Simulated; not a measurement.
## NiHO2, space group P3m1: a relaxation followed by a look at the electronic structure, step by step

With the program's Python interface.

Contents of `niho2.vasp`:
```text
NiHO2
1.0
   2.97855924    0.00000000    0.00000000
  -1.48927962    2.57950797    0.00000000
   0.00000000    0.00000000    4.57924958
Ni H O
1 1 2
Direct
   0.33333333    0.66666667    0.00710100
   0.66666667    0.33333333    0.44356300
   0.00000000    0.00000000    0.79053200
   0.66666667    0.33333333    0.22883400
```

Typed at the interpreter:
```pycon
>>> import dft as az
>>> from ase.io import read
>>> import numpy as np
>>> def count_gap(report):
...     # lowest empty less highest filled band, counting bands; zero where they overlap
...     return max(report.get("gap_by_band_count_ev") or 0.0, 0.0)
...
>>> def with_settings(crystal, spacing):
...     return (
...         crystal.calculation()
...         .spin("collinear")
...         .scf(tolerance=1e-09)
...         .occupations(az.OccupationsMethod.FERMI_DIRAC, width=100 * az.meV)
...         .functional(az.Functional.R2SCAN)
...         .kpoints(spacing=spacing)
...     )
...
>>> atoms = read("niho2.vasp", format="vasp")
>>> crystal = az.Crystal.from_ase(atoms).moments(Ni=2.0)
>>> relaxed = with_settings(crystal, 0.3).relax(cell=True, force_tolerance=0.02, max_steps=40).checkpoint(write="relax.run").run()
DeckWarning: basis.ecutwfc = 500 eV, auto-derived from the records' recommended cutoffs: set by Ni (their level for a meta-GGA)
DeckWarning: relax.cell: scf.convergence.dr2_threshold = 1e-9 eV is looser than the 4e-10 eV advised for a relaxation that steers and ends on the stress (1e-10 eV for each atom of the cell: 4). What an SCF threshold leaves in a stress goes as its square root, and in the free energy as the threshold itself, and one threshold admits the most on a small cell: of the crystals measured, under no [...]
>>> cell = np.asarray(relaxed.lattice.cell_ang)
>>> print("relaxed edges (A):", np.linalg.norm(cell, axis=1).round(4), " volume:", round(abs(np.linalg.det(cell)), 3), "A^3")
relaxed edges (A): [2.9129 2.9129 4.4818]  volume: 32.933 A^3
>>> for site in relaxed.lattice.sites:
...     print(" ", site.symbol, np.round(site.position_frac, 4) + 0.0)
...
  Ni [0.3333 0.6667 0.0028]
  H [0.6667 0.3333 0.4454]
  O [0.     0.     0.7942]
  O [0.6667 0.3333 0.2276]
>>> final = az.Crystal.from_checkpoint("relax.run")
DeckWarning: crystal.checkpoint: the structure is that of relax.run, a `relax` run, at its step 7: its result, under r2scan at a charge of 0 e; 4 atoms read, 1 with a starting moment [...]
>>> res = with_settings(final, 0.22).functional("r2scan").stress().band_table().density_of_states(energy_step=0.05).run()
DeckWarning: output.stress: scf.convergence.dr2_threshold = 1e-9 eV is looser than the 4e-10 eV advised for a printed stress (1e-10 eV for each atom of the cell: 4). What an SCF threshold leaves in a stress goes as its square root, and in the free energy as the threshold itself, and one threshold admits the most on a small cell: of the crystals measured, under no hybrid functional and no lock of [...]
>>> rep = res.report
>>> rep["converged"], rep["free_energy_ev"]
(True, -6997.16411883296)
>>> dos = res.density_of_states()
>>> print(f"pressure at the relaxed cell {np.trace(rep['stress_gpa']) / 3:.3f} GPa, gap by band count {count_gap(rep):.3f} eV")
pressure at the relaxed cell 0.017 GPa, gap by band count 0.000 eV
>>> if count_gap(rep) == 0:
...     print("states/eV at the Fermi level:", round(float(np.interp(dos.fermi_ev, dos.energies_ev, dos.spin_summed_g_bin_mean_per_ev)), 3))
...
states/eV at the Fermi level: 0.888
>>> print(f"net moment {rep['magnetization_mub']:.3f} muB, absolute {rep['absolute_magnetization_mub']:.3f} muB")
net moment 1.000 muB, absolute 1.205 muB
>>> for index, (site, m) in enumerate(zip(res.lattice.sites, rep["site_moments_mub"])):
...     print(f"  {index:2d} {site.symbol:2s} {m:7.3f}")
...
   0 Ni   0.972
   1 H    0.003
   2 O   -0.058
   3 O    0.027
```

Total energies depend on the potentials; only differences at equal settings carry meaning. A total without «per atom» is that of the whole cell that was run. Other magnetic orders than the one started from may lie lower. For a metal this k-point mesh is coarse: on a finer one energies can move by several to tens of meV an atom and pressures by half a GPa or more, differences at one mesh by less. Only differences from the Fermi energy are physical; the zero of the scale is a convention. A gap by band count of zero or less means overlapping bands, a metal. With one magnetic atom the cell can hold only ferromagnetic order. Without a Hubbard U or exact exchange, semilocal functionals often make such 3d compounds metallic or too weakly gapped. r2SCAN tends to overestimate the moments of itinerant magnets. The structure comes from a database of computed cells and needn't be a stable or known phase. Levels are Kohn-Sham eigenvalues on this mesh. Warnings are shown shortened and without file and line. Where the second run takes another functional or mesh than the relaxation, its pressure isn't zero; pressure is positive in compression. The density of states is complete only as far up as bands were computed. Timing: 3.7 min on 1 thread of Arm Neoverse V2, on a shared host, peak memory 0.68 GiB.
